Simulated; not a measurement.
# RbSbWO6: Field gradients at the nuclei

The cell is a computed structure from the Materials Project (it need not be an observed phase), taken as it stands.

```
CELL_PARAMETERS angstrom
-3.65175 5.24229 3.70826
3.65175 -5.24229 3.70826
3.65175 5.24229 -3.70826
ATOMIC_POSITIONS crystal
Rb 0.39295 0.78507 0.10788
Rb 0.67719 0.28507 0.89212
Sb 0.00113 0.50113 0.50000
Sb 0.00113 0.00113 0.00000
W 0.00285 0.00227 0.50057
W 0.50170 0.50227 0.49943
O 0.92376 0.24815 0.17561
O 0.30967 0.25062 0.55905
O 0.32027 0.25262 0.18807
O 0.93487 0.24672 0.56565
O 0.93487 0.86922 0.18815
O 0.32027 0.63219 0.56765
O 0.07254 0.74815 0.82439
O 0.69157 0.75062 0.44095
O 0.68106 0.74672 0.81185
O 0.06455 0.75262 0.43235
O 0.06455 0.13220 0.81193
O 0.68106 0.36922 0.43435
```

Atoms are numbered from 1 in the order listed; like atoms form one site, named after its first atom.

Computed with an electronic-structure code: DFT, r2SCAN, plane waves and PAW, scalar-relativistic, 500 eV cutoff, Γ-centred 4×4×4 k-points, Fermi–Dirac smearing 0.02 eV.

V_zz is the principal component of the electric field gradient with the largest magnitude, η = (V_xx − V_yy)/V_zz and C_Q = eQV_zz/h.

87Rb: I = 3/2, Q = 133.5 mb; 123Sb: I = 7/2, Q = -692.0 mb; ¹⁷O: I = 5/2, Q = -25.58 mb. Quadrupole moments are those of Pyykkö's year-2017 table.

Problem. Give the quadrupolar parameters of the distinct sites.

Solution. 

| site | atoms (order as listed) | first shell | V_zz (10²¹ V/m²) | η | C_Q (MHz) |
| --- | --- | --- | --- | --- | --- |
| Rb | 1, 2 | 3 O at 2.98–3.05 Å; also 3 O at 3.41–3.50 Å | -0.75 | 0.67 | -2.41 |
| Sb | 3, 4 | 6 O at 1.99–2.01 Å | -5.46 | 0.55 | 91.4 |
| W | 5, 6 | 6 O at 1.93–1.97 Å | 9.79 | 0.79 | – |
| O7 | 7, 13 | 2 Sb at 1.99 Å, angle 134°; also 1 Rb at 2.98 Å | 11.81 | 0.71 | -7.30 |
| O8 | 8, 14 | 2 W at 1.94–1.97 Å, angle 143° | 3.74 | 0.21 | -2.32 |
| O9 | 9, 12, 16, 17 | 1 W at 1.93 Å, 1 Sb at 2.00 Å, angle 140° | 8.12 | 0.23 | -5.02 |
| O10 | 10, 11, 15, 18 | 1 W at 1.94 Å, 1 Sb at 2.01 Å, angle 139°; also 1 Rb at 3.05 Å | 8.18 | 0.21 | -5.06 |

At O7 and O8 V_zz runs parallel to the line that joins its two neighbours (within 1°) in each case.

W has no stable isotope with a ground-state quadrupole moment in the table, so no C_Q is given.

At this cell the r2SCAN pressure is -8 GPa, so with r2SCAN the cell would shrink if it were relaxed. The entry's cell may itself be off. The largest force is 0.9 eV/Å, so the atoms aren't at the calculated equilibrium and relaxing them would move these values. Without spin–orbit coupling the gradients at and beside W can be off by some per cent, at some sites by more. With these PAW files V_zz is typically within 2 to 3 % of all-electron values, but misses above 10 % occur on Sb.

The run behind this (18 atoms in its input) needed 2.5 min (wall time) on one thread of AMD EPYC 7R43 (Zen 3). The command was `dft run input.yaml --threads 1 --pin off --max-ram 2560MiB --backend cpu --events-out ev --progress --plain --runs-dir out`. The host was shared, so the time is rough. The program was a development build.
